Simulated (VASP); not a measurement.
Crystal: LaS.

```
CELL_PARAMETERS angstrom
0.00000 2.92700 2.92700
2.92700 0.00000 2.92700
2.92700 2.92700 0.00000
ATOMIC_POSITIONS crystal
La 0.00000 0.00000 0.00000
S 0.50000 0.50000 0.50000
```

```yaml
Program: VASP 6.6.1
Task: relaxation of cell and atoms
Functional: LDA
Potentials_or_basis: VASP PAW LDA potentials, release 64 (La, S)
Cutoff: 600 eV
k_mesh: 12 × 12 × 12
Occupations: methfessel-paxton, width 0.1 eV
Spin: no spin polarisation
```

At the start: pressure -3.9 GPa; volume 25.08 Å³/atom.

Task: How do energy, volume and symmetry change on relaxing?

Result: Over 3 steps the energy falls by 13.9 meV/atom and the volume is 23.98 Å³/atom (-4.4 %); space group Fm-3m (No. 225, to 0.05 Å).

The path:
```
step  energy change (eV)  largest force (eV/Å)  pressure (GPa)  volume (Å³)
   1              0.0000                0.0000           -3.87        50.15
   2              0.0010                0.0000            4.64        45.88
   3             -0.0278                0.0000           -0.04        47.96
```

Final structure:
```cif
data_structure
_symmetry_space_group_name_H-M 'P 1'
_symmetry_Int_Tables_number 1
_cell_length_a 4.0783
_cell_length_b 4.0783
_cell_length_c 4.0783
_cell_angle_alpha 60.000
_cell_angle_beta 60.000
_cell_angle_gamma 60.000
_cell_volume 47.96
loop_
_atom_site_label
_atom_site_type_symbol
_atom_site_fract_x
_atom_site_fract_y
_atom_site_fract_z
_atom_site_occupancy
La1 La 0.00000 0.00000 0.00000 1
S1 S 0.50000 0.50000 0.50000 1
```

Cost: the LDA cell relaxation behind this (2 atoms in its input) needed 58 s of wall time on one MPI rank of Intel Xeon 6975P-C (Granite Rapids). The command was `mpirun -np 1 vasp_std > vasp.out`. The host was shared with other jobs.
